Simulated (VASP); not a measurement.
# EDIFFG for one kind of calculation, D ln c / d ln a, c relaxed at each in-plane lattice against biaxial modulus

VASP 6.6.1, response to an epitaxial strain with RPBE. Wanted: D ln c / d ln a, c relaxed at each in-plane lattice within 0.03 d ln c / d ln a; biaxial modulus within 3 %.

Each entry is the loosest tested value from which on all tighter ones lie within half of the tolerance of the tightest run of that material's series.

In 5 of the 6 materials the D ln c / d ln a, c relaxed at each in-plane lattice asks for a tighter value than the biaxial modulus, and in 1 both need the same.

| Material | D ln c / d ln a, c relaxed at each in-plane lattice: EDIFFG | Biaxial modulus: EDIFFG |
|---|---|---|
| HgTe (F-43m) | -0.002 | -0.002 |
| BeTe (F-43m) | -0.005 | -0.02 |
| KMgF₃ (Pm-3m) | -0.005 | -0.02 |
| CdS (P6_3mc) | -0.005 | -0.02 |
| BeS (F-43m) | -0.005 | -0.02 |
| BeSe (F-43m) | -0.01 | ≤ -0.05 |

A ≤ means that even the loosest run tried was enough; a > means that the value before the tightest run was still off, so the need isn't settled.

Cost: 6 timed runs behind this (RPBE relaxation; inputs of 4 to 8 atoms) took 26 min to 3 h of wall time each (median 50 min), on 4 MPI ranks of Intel Xeon 6975P-C (Granite Rapids). Launch command: `mpirun -np 4 vasp_std > vasp.out`. The hosts were shared, so the times are rough.
